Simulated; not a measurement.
ThCo5: all-electron results

```
Th Co
1.0
     4.99900    0.00000    0.00000
    -2.49950    4.32926    0.00000
     0.00000    0.00000    4.00150
Th Co
1 5
Direct
  0.00000 0.00000 0.00000
  0.50000 0.00000 0.50000
  0.50000 0.50000 0.50000
  0.00000 0.50000 0.50000
  0.33333 0.66667 0.00000
  0.66667 0.33333 0.00000
```

Atoms are numbered in the order listed.

The geometry is COD entry 1524305, unchecked; take it as a test cell.

Other magnetic orders may lie lower; this is the state that the run reached.

No spin–orbit coupling, which matters for the heavy atoms here.

Methods: DFT, PBE, all-electron LAPW, scalar-relativistic; DFT, PBE, PAW with the program's default frozen-core files, scalar-relativistic.

For LAPW: a Γ-centred 8×8×9 k mesh, Fermi–Dirac smearing of 0.05 eV, basis error target 0.5 meV/atom, spin-polarised from start moments Co2 2, Co3 2, Co4 2, Co5 2, Co6 2 μB. PAW takes a cutoff of 420 eV at this cell. The runs share mesh, smearing and spin set-up. Values come from LAPW unless marked.

```
Pressure at this cell                                                                                                  : -25.6 kbar
Band gap                                                                                                               : none: bands cross the Fermi level, a metal
Stress xx, yy, zz (compression positive)                                                                               : -3.05, -3.05, -1.59 GPa
Moment of the cell                                                                                                     : 6.38 μB
Moments in the spheres                                                                                                 : Th1 -0.19, Co2 1.47, Co5 1.36 μB
Density of states at the Fermi level (0.2 eV bin)                                                                      : 7.64 states/eV per cell
Löwdin charges (with 0.91 e of the cell spilling out of the atomic basis, so their sizes and signs hang on that basis) : Th1 -0.70, Co2 0.31, Co5 0.34 e
Bader charges (from the PAW run)                                                                                       : Th1 +1.53, Co2 -0.30, Co5 -0.32 e
Volume per atom                                                                                                        : 14.43 Å³
```

Timing: of two timed runs behind this (inputs of 6 atoms), the shorter took 87 s of wall time and the longer 16 min, on 2 threads (processor not recorded). The program was a development build.
